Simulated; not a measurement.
## Magnetic states of Cr3Se4

```xyz
14
Lattice="6.5664 -1.8035 0.0000 6.5664 1.8035 0.0000 -5.6753 0.0000 11.2473" Properties=species:S:1:pos:R:3 pbc="T T T"
Cr    5.1476    0.0000    2.8118
Cr    2.5333    0.0000    1.2260
Cr    7.7619    0.0000    4.3977
Se    9.8691    0.0000    2.9805
Se    0.4261    0.0000    2.6431
Se    4.8355    0.0000    0.2812
Se    5.4597    0.0000    5.3425
Cr    2.3100    0.0000    8.4355
Cr   -0.3044    0.0000    6.8496
Cr    4.9243    0.0000   10.0213
Se    7.0315    0.0000    8.6042
Se   -2.4115    0.0000    8.2667
Se    1.9978    0.0000    5.9048
Se    2.6221    0.0000   10.9661
```

Method: r2SCAN, PAW datasets, plane waves to 500 eV, 6×6×2 Γ-centred mesh, fermi-dirac occupations of width 0.050 eV. The atoms are fixed and numbered as listed; spin is collinear, without spin-orbit coupling.

The cycle has several fixed points for this cell. Moments (μB):

| state | Cr1 | Cr2 | Cr3 | Cr8 | Cr9 | Cr10 | other atoms together | size of the net moment a cell |
| --- | --- | --- | --- | --- | --- | --- | --- | --- |
| A | 0.00 | 0.00 | 0.00 | 0.00 | 0.00 | 0.00 | 0.00 | 0.00 |
| B | 3.30 | 3.02 | -2.70 | 3.33 | -2.71 | -2.59 | -0.06 | 1.89 |
| C | 3.26 | 2.87 | -2.82 | -3.26 | 2.82 | -2.87 | 0.00 | 0.00 |
| D | 3.26 | 2.92 | 2.92 | -3.26 | -2.92 | -2.92 | 0.00 | 0.00 |
| E | 3.25 | 2.98 | -2.93 | -3.25 | -2.98 | 2.93 | 0.00 | 0.00 |
| F | 3.32 | 3.08 | 3.08 | 3.32 | 3.08 | 3.08 | -0.96 | 20.00 |

Site moments are taken in small spheres that don't touch (radius about 0.4 of the atom's shortest bond), so those of the magnetic atoms read low, and they needn't add up to the net moment. State A was run without spin polarisation.

Problem. Rank the states by energy at zero smearing.

Solution. State F (parallel moments) is lowest; D (antiparallel, compensated) lies 23 meV above it, E (antiparallel, compensated) lies 23 meV above it, C (antiparallel, compensated) lies 24 meV above it, B (antiparallel, not compensated) lies 30 meV above it, A (without moments) lies 761 meV above it, all counted an atom of the cell.

Problem. Which states have a gap on the mesh, and what pressure does each exert on this cell?

Solution. A: no gap, -11.1 GPa; B: no gap, 2.4 GPa; C: no gap, 2.6 GPa; D: no gap, 2.9 GPa; E: no gap, 3.2 GPa; F: no gap, 4.1 GPa (positive in compression). Moments take up room: without them the pressure is lower, so that state wants a smaller cell.

Problem. How much does the cell gain by forming moments?

Solution. 761 meV an atom of the cell, or 1776 meV for each Cr atom, against state A, which has none. In a metal like this the level decides whether moments form at all, so this is no ordering energy.

Of 5 runs begun from atoms with typed moments, each in a different pattern, 1 ended in state F: one start isn't enough to call a state the ground state.

The cell is that of a Crystallography Open Database entry, unchanged but doubled along one cell vector so that moments can oppose.

Caveats: only orders that fit this cell and collinear spins were tried, so the true order may need a larger cell or canted moments; atoms and cell are not relaxed, and each state would relax in its own way; semilocal functionals without U often misplace the states of 3d oxides, halides and chalcogenides; r2SCAN overestimates the moments and magnetic energies of itinerant metals, and can make a paramagnetic metal magnetic; the k mesh is coarse, so differences of a few meV are uncertain where a state is a metal; one start a pattern, so a lower state of the same pattern may exist.
